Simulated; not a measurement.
**Na2Te: a single-point run**

Aim: a sound single-point run of Na2Te. The structure is shown as the input types it.

The COD entry's cell or inner coordinates are ideal or old and differ from later refinements, so a difference from it is no clean test against experiment.

Program: an electronic-structure code. Level of theory: density functional or hybrid calculation with the settings of its input, plane waves (as first typed). These are calculated values, not measurements.

5 further runs of the same task are left out: 1 for a known fault of the program, 4 that didn't finish.

## Step 1: The structure to begin with

It takes space group Fm-3m (No. 225, cubic). The conventional cell has a = 7.278 Å, b = 7.278 Å, c = 7.278 Å, α = 90.00°, β = 90.00°, γ = 90.00°. Around Na (site symmetry -43m) lie 4 Te at 3.15 Å. Te (site symmetry m-3m) is surrounded by 8 Na at 3.15 Å.

Coordinates:

```
CELL_PARAMETERS angstrom
0.00000 3.63908 3.63908
3.63908 0.00000 3.63908
3.63908 3.63908 0.00000
ATOMIC_POSITIONS crystal
Na 0.25000 0.25000 0.25000
Na 0.75000 0.75000 0.75000
Te 0.00000 0.00000 0.00000
```

## Step 2: The run

File input.yaml:

```yaml
crystal:
  lattice:
    - [0.0, 3.6390756049, 3.6390756049]
    - [3.6390756049, 0.0, 3.6390756049]
    - [3.6390756049, 3.6390756049, 0.0]
  atoms:
    - { symbol: Na, position: [0.25, 0.25, 0.25] }
    - { symbol: Na, position: [0.75, 0.75, 0.75] }
    - { symbol: Te, position: [0.0, 0.0, 0.0] }
kpoints:
  mp_grid: { grid: [4, 4, 4] }
hamiltonian:
  xc: pbesol
scf:
  occupations: { method: fixed }
  n_extra_bands: 4
  max_iter: 97
output:
  forces: true
  stress: true
  eigenvalues: true
basis:
  ecutwfc: 160
```

Launch:

```bash
dft run input.yaml --threads 4 --pin off --max-ram 3686MiB --backend cpu --events-out ev --progress --plain --runs-dir out
```

Q: Will this input give a usable result? If not, why, and what should change?

The program finished normally, with warnings (cutoff below recommended). Its log warns: «basis.ecutwfc = 160 eV is below the records' recommended 420 eV ...»

In the input, basis.ecutwfc is 160. The basis cutoff is far too low: the plane waves can't represent the orbitals near the cores. The potentials' recommended cutoff is 420 eV.

Run again and compare: delete basis.ecutwfc (the default then holds).

Of two timed runs behind this (inputs of 3 atoms), the shorter needed 0.51 s of wall time and the longer 0.76 s, on 4 threads (processor not recorded). For example: PBEsol single point, 0.76 s. The program was a development build.
